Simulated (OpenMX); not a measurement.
# Ga2O3 (P1) in OpenMX: notebook

One crystal, Ga2O3, is run at these levels: LDA; tasks: band structure, single point, equation of state.

Everything below comes from runs of OpenMX 3.8.5. Logs are shortened: lines on timing, memory, paths and dates and some standing lists are left out, and cuts for length are marked.

## (1) The structure

The typed cell holds 10 atoms: a = 5.322 Å, b = 5.322 Å, c = 5.322 Å, α = 55.82°, β = 55.82°, γ = 55.82°.

## (2) Band structure, LDA (all atoms moved at random, sigma 0.15 Å a component)

The input, Ga2O3.dat:

```
System.CurrrentDirectory             ./
System.Name                          Ga2O3
DATA.PATH                            ./DFT_DATA13
level.of.stdout                      1
level.of.fileout                     0
Species.Number                       2
<Definition.of.Atomic.Species
  Ga  Ga7.0-s3p2d2           Ga_CA13
  O   O6.0-s2p2d1            O_CA13
Definition.of.Atomic.Species>

Atoms.Number                         10
Atoms.SpeciesAndCoordinates.Unit     FRAC
<Atoms.SpeciesAndCoordinates
    1  Ga    0.3275383300    0.3730255000    0.4339260900   6.500  6.500
    2  Ga    0.1226850000    0.1996506100    0.1309869800   6.500  6.500
    3  Ga    0.6575711600    0.6681613400    0.6067828300   6.500  6.500
    4  Ga    0.8117986800    0.8606050300    0.8644208700   6.500  6.500
    5  O     0.5719675800    0.9374977000    0.2597667500   3.000  3.000
    6  O     0.2931015800    0.5446146900    0.8991745800   3.000  3.000
    7  O     0.9691647800    0.1972850700    0.5753189600   3.000  3.000
    8  O     0.4882741500    0.0028275800    0.7620414600   3.000  3.000
    9  O     0.7493726300    0.4250905300    0.0293894900   3.000  3.000
   10  O     0.0085261100    0.7912419500    0.4381919900   3.000  3.000
Atoms.SpeciesAndCoordinates>

Atoms.UnitVectors.Unit               Ang
<Atoms.UnitVectors
     2.4912496600    1.4383236600    4.4776700000
    -2.4912496600    1.4383236600    4.4776700000
     0.0000000000   -2.8766473200    4.4776700000
Atoms.UnitVectors>

scf.XcType                           LDA
scf.SpinPolarization                 off
scf.ElectronicTemperature            580.226
scf.energycutoff                     500.0
scf.maxIter                          100
scf.EigenvalueSolver                 band
scf.Kgrid                            7 7 7
scf.Mixing.Type                      rmm-diisk
scf.Init.Mixing.Weight               0.05
scf.Min.Mixing.Weight                0.001
scf.Max.Mixing.Weight                0.3
scf.Mixing.History                   25
scf.Mixing.StartPulay                8
scf.criterion                        1.0e-8
scf.stress.tensor                    on
MD.Type                              nomd
Band.dispersion                      on
Band.Nkpath                          9
<Band.kpath
    9   0.000000  0.000000  0.000000    0.500000  0.000000  0.000000  G L
    7   0.500000  0.000000  0.000000    0.500000  0.235455 -0.235455  L B1
    8   0.764545  0.500000  0.235455    0.500000  0.500000  0.500000  B Z
    8   0.500000  0.500000  0.500000    0.000000  0.000000  0.000000  Z G
   10   0.000000  0.000000  0.000000    0.367728  0.000000 -0.367728  G X
    4   0.632272  0.367728  0.000000    0.500000  0.500000  0.000000  Q F
    4   0.500000  0.500000  0.000000    0.632272  0.632272  0.235455  F P1
    6   0.632272  0.632272  0.235455    0.500000  0.500000  0.500000  P1 Z
    6   0.500000  0.000000  0.000000    0.764545  0.367728  0.367728  L P
Band.kpath>
```

Potentials or basis: OpenMX 2013 LDA set, Ga7.0-s3p2d2, O6.0-s2p2d1, grid cutoff 500 Ry.

Command:

```sh
> openmx Ga2O3.dat -nt 1 > Ga2O3.std
```

Ga2O3.out:

```text
Required cutoff energy (Ryd) for 3D-grids = 500.0000
      Used cutoff energy (Ryd) for 3D-grids = 513.5350, 513.5350, 513.5350
  Num. of grids of a-, b-, and c-axes = 56, 56, 56

  Num.Grid1.    56
  Num.Grid2.    56
  Num.Grid3.    56

  Cell_Volume =    649.641436501224 (Bohr^3)
  GridVol     =      0.003699215541 (Bohr^3)
  Cell vectors (bohr) of the grid cell (gtv)
    gtv_a =  0.084067486188,  0.048536385719,  0.151099452987
    gtv_b = -0.084067486188,  0.048536385719,  0.151099452987
    gtv_c =  0.000000000000, -0.097072771439,  0.151099452987
    |gtv_a| =  0.179594453327
    |gtv_b| =  0.179594453327
    |gtv_c| =  0.179594453277

***********************************************************

***********************************************************
                  SCF history at MD= 1
***********************************************************

   SCF=   1  NormRD=  1.000000000000  Uele= -56.907724327510
   SCF=   2  NormRD=  4.795870997936  Uele= -56.711649263088
   SCF=   3  NormRD=  4.769759272105  Uele= -56.704936311847
   SCF=   4  NormRD=  2.459246940344  Uele= -56.124984823531
   SCF=   5  NormRD=  1.234626377605  Uele= -55.845986377232
   SCF=   6  NormRD=  0.865523220125  Uele= -55.837993262939
   SCF=   7  NormRD=  0.612924747938  Uele= -55.891590566846
   SCF=   8  NormRD=  0.424443562452  Uele= -55.930262966108
   SCF=   9  NormRD=  0.023275811811  Uele= -55.988751173748
   SCF=  10  NormRD=  0.006833327905  Uele= -55.971796909624
   SCF=  11  NormRD=  0.002293853331  Uele= -55.969353157030
   SCF=  12  NormRD=  0.001825473894  Uele= -55.969347038124
   SCF=  13  NormRD=  0.000372307331  Uele= -55.969245046430
   SCF=  14  NormRD=  0.000247790106  Uele= -55.969270575814
   SCF=  15  NormRD=  0.000040657815  Uele= -55.969281871101
   SCF=  16  NormRD=  0.000011548433  Uele= -55.969281999179
   SCF=  17  NormRD=  0.000009324621  Uele= -55.969280010194
   SCF=  18  NormRD=  0.000001389810  Uele= -55.969279884926
   SCF=  19  NormRD=  0.000000788841  Uele= -55.969280125933
   SCF=  20  NormRD=  0.000000204547  Uele= -55.969280094733
   SCF=  21  NormRD=  0.000000037069  Uele= -55.969280091449

***********************************************************
        Total energy (Hartree) at MD = 1
***********************************************************

  Uele.        -55.969280091449

  Ukin.        419.351172657233
  UH0.       -6408.961024189289
  UH1.           0.178966553535
  Una.        -160.049949397495
  Unl.        -230.889046631243
  Uxc0.        -42.753186162133
  Uxc1.        -42.753186162133
  Ucore.      6060.970634913985
  Uhub.          0.000000000000
  Ucs.           0.000000000000
  Uzs.           0.000000000000
  Uzo.           0.000000000000
  Uef.           0.000000000000
  UvdW           0.000000000000
  Utot.       -404.905618417538

  Note:

  Utot = Ukin+UH0+UH1+Una+Unl+Uxc0+Uxc1+Ucore+Uhub+Ucs+Uzs+Uzo+Uef+UvdW

  Uene:   band energy
  Ukin:   kinetic energy
  UH0:    electric part of screened Coulomb energy
  UH1:    difference electron-electron Coulomb energy
  Una:    neutral atom potential energy
  Unl:    non-local potential energy
  Uxc0:   exchange-correlation energy for alpha spin
  Uxc1:   exchange-correlation energy for beta spin
  Ucore:  core-core Coulomb energy
  Uhub:   LDA+U energy
  Ucs:    constraint energy for spin orientation
  Uzs:    Zeeman term for spin magnetic moment
  Uzo:    Zeeman term for orbital magnetic moment
  Uef:    electric energy by electric field
  UvdW:   semi-empirical vdW energy

  (see also PRB 72, 045121(2005) for the energy contributions)

  Chemical potential (Hartree)      -0.241328477859

***********************************************************
           Eigenvalues (Hartree) of SCF KS-eq.
***********************************************************

   Chemical Potential (Hatree) =  -0.24132847785950
   Number of States            =  88.00000000000006
   Eigenvalues
              Up-spin           Down-spin

   kloop=0
   k1=  -0.42857 k2=  -0.42857 k3=  -0.42857

    1   -1.00083566243302  -1.00083566243302
    2   -0.94192899393202  -0.94192899393202
    3   -0.93533839109686  -0.93533839109686
    4   -0.91767219384516  -0.91767219384516
    5   -0.90353928130971  -0.90353928130971
    6   -0.88710778981428  -0.88710778981428
[... 42 lines left out ...]
   49    0.02520203120005   0.02520203120005
   50    0.04658557652349   0.04658557652349
   [... 104 higher levels ...]

   kloop=1
   k1=  -0.42857 k2=  -0.42857 k3=  -0.28571

    1   -1.00083535805224  -1.00083535805224
    2   -0.94088723729942  -0.94088723729942
    3   -0.93405083927061  -0.93405083927061
    4   -0.91804790663083  -0.91804790663083
    5   -0.90419782387475  -0.90419782387475
    6   -0.88801455915521  -0.88801455915521
[... 42 lines left out ...]
   49    0.02554315555938   0.02554315555938
   50    0.04904781416980   0.04904781416980
   [... 104 higher levels ...]

   [... 169 further k-points ...]

   kloop=171
   k1=   0.00000 k2=  -0.00000 k3=   0.00000

    1   -1.01171655628992  -1.01171655628992
    2   -0.94508176262806  -0.94508176262806
    3   -0.92379274866551  -0.92379274866551
    4   -0.90787885524307  -0.90787885524307
    5   -0.90383888361435  -0.90383888361435
    6   -0.88538629420807  -0.88538629420807
[... 42 lines left out ...]
   49    0.02554021115691   0.02554021115691
   50    0.05917329118122   0.05917329118122
   [... 104 higher levels ...]

***********************************************************
                   Mulliken populations
***********************************************************

  Total spin moment (muB)   0.000000000

                    Up spin      Down spin     Sum           Diff
      1   Ga      6.142689720  6.142689720  12.285379440   0.000000000
      2   Ga      6.240306118  6.240306118  12.480612236   0.000000000
      3   Ga      6.199009707  6.199009707  12.398019413   0.000000000
      4   Ga      6.161802921  6.161802921  12.323605843   0.000000000
      5    O      3.220345402  3.220345402   6.440690804   0.000000000
      6    O      3.207868000  3.207868000   6.415736000   0.000000000
      7    O      3.207894901  3.207894901   6.415789802   0.000000000
      8    O      3.219785792  3.219785792   6.439571584   0.000000000
      9    O      3.201166059  3.201166059   6.402332118   0.000000000
     10    O      3.199131380  3.199131380   6.398262760   0.000000000

 Sum of MulP: up   =    44.00000 down          =    44.00000
              total=    88.00000 ideal(neutral)=    88.00000

  Decomposed Mulliken populations

    1   Ga          Up spin      Down spin     Sum           Diff
            multiple
  s           0    0.488185622  0.488185622   0.976371243   0.000000000
   sum over m      0.488185622  0.488185622   0.976371243   0.000000000
  s           1    0.009873564  0.009873564   0.019747128   0.000000000
   sum over m      0.009873564  0.009873564   0.019747128   0.000000000
  s           2   -0.002101603 -0.002101603  -0.004203207   0.000000000
   sum over m     -0.002101603 -0.002101603  -0.004203207   0.000000000
   sum over m+mul  0.495957582  0.495957582   0.991915165   0.000000000
  px          0    0.185463795  0.185463795   0.370927590   0.000000000
  py          0    0.179483974  0.179483974   0.358967948   0.000000000
  pz          0    0.163322473  0.163322473   0.326644946   0.000000000
   sum over m      0.528270242  0.528270242   1.056540484   0.000000000
  px          1    0.011320526  0.011320526   0.022641053   0.000000000
  py          1    0.010201878  0.010201878   0.020403755   0.000000000
  pz          1    0.009161660  0.009161660   0.018323319   0.000000000
   sum over m      0.030684063  0.030684063   0.061368127   0.000000000
   sum over m+mul  0.558954306  0.558954306   1.117908611   0.000000000
  d3z^2-r^2   0    0.998181478  0.998181478   1.996362956   0.000000000
  dx^2-y^2    0    0.997524043  0.997524043   1.995048087   0.000000000
  dxy         0    0.997599985  0.997599985   1.995199970   0.000000000
  dxz         0    0.998689010  0.998689010   1.997378021   0.000000000
  dyz         0    0.999208116  0.999208116   1.998416231   0.000000000
   sum over m      4.991202633  4.991202633   9.982405265   0.000000000
  d3z^2-r^2   1    0.000091802  0.000091802   0.000183603   0.000000000
  dx^2-y^2    1    0.014645344  0.014645344   0.029290688   0.000000000
  dxy         1    0.022705858  0.022705858   0.045411717   0.000000000
  dxz         1    0.027598030  0.027598030   0.055196060   0.000000000
  dyz         1    0.031534165  0.031534165   0.063068330   0.000000000
   sum over m      0.096575200  0.096575200   0.193150399   0.000000000
   sum over m+mul  5.087777832  5.087777832  10.175555664   0.000000000
[... 217 lines left out ...]
   10    O          Up spin      Down spin     Sum           Diff
            multiple
  s           0    0.849881830  0.849881830   1.699763659   0.000000000
   sum over m      0.849881830  0.849881830   1.699763659   0.000000000
  s           1   -0.007781934 -0.007781934  -0.015563868   0.000000000
   sum over m     -0.007781934 -0.007781934  -0.015563868   0.000000000
   sum over m+mul  0.842099895  0.842099895   1.684199791   0.000000000
  px          0    0.750255927  0.750255927   1.500511855   0.000000000
  py          0    0.789222244  0.789222244   1.578444487   0.000000000
  pz          0    0.803439116  0.803439116   1.606878233   0.000000000
   sum over m      2.342917287  2.342917287   4.685834575   0.000000000
  px          1    0.001131283  0.001131283   0.002262566   0.000000000
  py          1    0.005058603  0.005058603   0.010117206   0.000000000
  pz          1    0.003225647  0.003225647   0.006451294   0.000000000
   sum over m      0.009415533  0.009415533   0.018831066   0.000000000
   sum over m+mul  2.352332820  2.352332820   4.704665641   0.000000000
  d3z^2-r^2   0    0.000540460  0.000540460   0.001080919   0.000000000
  dx^2-y^2    0    0.001250888  0.001250888   0.002501776   0.000000000
  dxy         0    0.000943828  0.000943828   0.001887656   0.000000000
  dxz         0    0.000506050  0.000506050   0.001012099   0.000000000
  dyz         0    0.001457439  0.001457439   0.002914878   0.000000000
   sum over m      0.004698665  0.004698665   0.009397329   0.000000000
   sum over m+mul  0.004698665  0.004698665   0.009397329   0.000000000

***********************************************************
       xyz-coordinates (Ang) and forces (Hartree/Bohr)
***********************************************************

<coordinates.forces
  10
    1    Ga    -0.11332  -0.24061   5.07987   0.017221473608  0.044168650055 -0.027701861338
    2    Ga    -0.19174   0.08682   2.02983   0.035673857075 -0.027889898004  0.016718459204
    3    Ga    -0.02638   0.16133   8.65317   0.039235022054 -0.070360589133 -0.030865084777
    4    Ga    -0.12159  -0.08118  11.35906   0.064899527699  0.000131521319  0.087254525177
    5     O    -0.91063   1.42384   7.92204  -0.032449475316  0.051246061608 -0.055278025333
    6     O    -0.62658  -1.38170   7.77722  -0.030775467773 -0.039781125925 -0.032669588349
    7     O     1.92295   0.02274   7.79907  -0.036246635150  0.053625993313  0.031378905194
    8     O     1.20937  -1.48576   5.61116  -0.120111833777 -0.013745189102 -0.032686636991
    9     O     0.80787   1.60471   5.39045  -0.005314861075 -0.020936003709  0.036539913333
   10     O    -1.94994  -0.11020   5.54318   0.068557307630  0.023129913609  0.007387931223
coordinates.forces>

***********************************************************
       Fractional coordinates of the final structure
***********************************************************

     1     Ga     0.32753833000000   0.37302550000000   0.43392609000000
     2     Ga     0.12268500000000   0.19965061000000   0.13098698000000
     3     Ga     0.65757116000000   0.66816134000000   0.60678283000000
     4     Ga     0.81179868000000   0.86060503000000   0.86442087000000
     5      O     0.57196758000000   0.93749770000000   0.25976675000000
     6      O     0.29310158000000   0.54461469000000   0.89917458000000
     7      O     0.96916478000000   0.19728507000000   0.57531896000000
     8      O     0.48827415000000   0.00282758000000   0.76204146000000
     9      O     0.74937263000000   0.42509053000000   0.02938949000000
    10      O     0.00852611000000   0.79124195000000   0.43819199000000
```

Wall time 13 min (1 thread of Arm Neoverse V1, shared host); peak memory 1.9 GiB.

Results:

| Property | Result |
| --- | --- |
| Free energy | -11018.0432 eV |
| Pressure | 11.0 GPa |
| Largest force | 6.440 eV/Å |
| Band gap on the k mesh | 1.74 eV, direct |
| Band gap along the path | 1.74 eV, direct |
| Mulliken charges | Ga +0.71, +0.52, +0.60, +0.68; O -0.44, -0.42, -0.40 e |

Forces in eV/Å, atoms in the order of the input:
```
Ga   0.886  2.271 -1.424
Ga   1.834 -1.434  0.860
Ga   2.018 -3.618 -1.587
Ga   3.337  0.007  4.487
O   -1.669  2.635 -2.843
O   -1.583 -2.046 -1.680
O   -1.864  2.758  1.614
O   -6.176 -0.707 -1.681
O   -0.273 -1.077  1.879
O    3.525  1.189  0.380
```

Levels at the corners of the path, in eV from the valence-band top:
```tsv
point	band 42	band 43	band 44	band 45	band 46	band 47
Γ	-0.43	-0.20	0.00	1.74	5.20	5.98
L	-0.87	-0.58	-0.19	4.06	5.18	6.13
B1|B	-0.73	-0.43	-0.28	4.27	5.64	6.32
Z	-0.88	-0.22	-0.03	3.87	5.17	6.59
Γ	-0.43	-0.20	0.00	1.74	5.20	5.98
X|Q	-0.63	-0.45	-0.30	4.21	5.50	6.19
F	-0.84	-0.47	-0.12	4.46	5.75	6.57
P1	-0.90	-0.53	-0.26	4.56	5.66	6.51
Z|L	-0.88	-0.22	-0.03	3.87	5.17	6.59
P	-0.80	-0.56	-0.32	4.52	5.37	6.28
```

Caveat: the basis has few d functions beyond the semicore shells, which can make volumes several per cent too large; Mulliken charges move with the basis; the basis of atomic orbitals isn't converged, which shifts pressures, moduli and gaps; forces of over 1 eV/Å show positions far from the minimum, so gaps and moduli don't describe the material at rest.

## (3) Single point, LDA, 9.63 Å³/atom

Changes to Ga2O3.dat since step 2:

```diff
@@ -47,16 +47,2 @@
 scf.criterion                        1.0e-8
-scf.stress.tensor                    on
 MD.Type                              nomd
-Band.dispersion                      on
-Band.Nkpath                          9
-<Band.kpath
-    9   0.000000  0.000000  0.000000    0.500000  0.000000  0.000000  G L
-    7   0.500000  0.000000  0.000000    0.500000  0.235455 -0.235455  L B1
-    8   0.764545  0.500000  0.235455    0.500000  0.500000  0.500000  B Z
-    8   0.500000  0.500000  0.500000    0.000000  0.000000  0.000000  Z G
-   10   0.000000  0.000000  0.000000    0.367728  0.000000 -0.367728  G X
-    4   0.632272  0.367728  0.000000    0.500000  0.500000  0.000000  Q F
-    4   0.500000  0.500000  0.000000    0.632272  0.632272  0.235455  F P1
-    6   0.632272  0.632272  0.235455    0.500000  0.500000  0.500000  P1 Z
-    6   0.500000  0.000000  0.000000    0.764545  0.367728  0.367728  L P
-Band.kpath>
```

Potentials or basis: OpenMX 2013 LDA set, Ga7.0-s3p2d2, O6.0-s2p2d1, fixed grid of 56 × 56 × 56 points.

Command:

```sh
> openmx Ga2O3.dat -nt 1 > Ga2O3.std
```

Wall time 12 min (1 thread of Arm Neoverse V1, shared host); peak memory 1.9 GiB.

Results (log left out):

```
Free energy            : -11018.0432 eV
Largest force          : 6.440 eV/Å
Band gap on the k mesh : 1.74 eV, direct
Mulliken charges       : Ga +0.71, +0.52, +0.60, +0.68; O -0.44, -0.42, -0.40 e
```

Caveat: the basis has few d functions beyond the semicore shells, which can make volumes several per cent too large; Mulliken charges move with the basis; the basis of atomic orbitals isn't converged, which shifts pressures, moduli and gaps; forces of over 1 eV/Å show positions far from the minimum, so gaps and moduli don't describe the material at rest.

## (4) Single point, LDA, 9.43 Å³/atom (volume scaled by 0.98)

Changes to Ga2O3.dat since step 3:

```diff
@@ -28,5 +28,5 @@
 <Atoms.UnitVectors
-     2.4912496600    1.4383236600    4.4776700000
-    -2.4912496600    1.4383236600    4.4776700000
-     0.0000000000   -2.8766473200    4.4776700000
+     2.4745293598    1.4286701902    4.4476176180
+    -2.4745293598    1.4286701902    4.4476176180
+     0.0000000000   -2.8573403804    4.4476176180
 Atoms.UnitVectors>
@@ -36,3 +36,2 @@
 scf.ElectronicTemperature            580.226
-scf.energycutoff                     500.0
 scf.maxIter                          100
@@ -48 +47,3 @@
 MD.Type                              nomd
+scf.Ngrid                            56 56 56
+scf.energycutoff                     500.0
```

Command:

```sh
> openmx Ga2O3.dat -nt 1 > Ga2O3.std
```

Wall time 12 min (1 thread of Arm Neoverse V1, shared host); peak memory 1.9 GiB.

Results (log left out):

| Quantity | Value |
| --- | --- |
| Free energy | -11017.8807 eV |
| Largest force | 6.800 eV/Å |
| Band gap on the k mesh | 1.92 eV, direct |
| Mulliken charges | Ga +0.72, +0.52, +0.61, +0.68; O -0.44, -0.42, -0.41, -0.40 e |

Caveat: the basis has few d functions beyond the semicore shells, which can make volumes several per cent too large; Mulliken charges move with the basis; the basis of atomic orbitals isn't converged, which shifts pressures, moduli and gaps; forces of over 1 eV/Å show positions far from the minimum, so gaps and moduli don't describe the material at rest.

## (5) Single point, LDA, 9.82 Å³/atom (volume scaled by 1.02)

Changes to Ga2O3.dat since step 4:

```diff
@@ -28,5 +28,5 @@
 <Atoms.UnitVectors
-     2.4745293598    1.4286701902    4.4476176180
-    -2.4745293598    1.4286701902    4.4476176180
-     0.0000000000   -2.8573403804    4.4476176180
+     2.5077484829    1.4478492599    4.5073243079
+    -2.5077484829    1.4478492599    4.5073243079
+     0.0000000000   -2.8956985197    4.5073243079
 Atoms.UnitVectors>
```

Command:

```sh
> openmx Ga2O3.dat -nt 1 > Ga2O3.std
```

It took 11 min on 1 thread of Arm Neoverse V1, shared host; peak memory 1.9 GiB.

Results (log left out):

```yaml
Free_energy: -11018.1452 eV
Largest_force: 6.098 eV/Å
Band_gap_on_the_k_mesh: 1.57 eV, direct
Mulliken_charges: Ga +0.71, +0.52, +0.60, +0.67; O -0.44, -0.41, -0.40, -0.39 e
```

Caveat: the basis has few d functions beyond the semicore shells, which can make volumes several per cent too large; Mulliken charges move with the basis; the basis of atomic orbitals isn't converged, which shifts pressures, moduli and gaps; forces of over 1 eV/Å show positions far from the minimum, so gaps and moduli don't describe the material at rest.

(Part 1 of 2 ends here.)
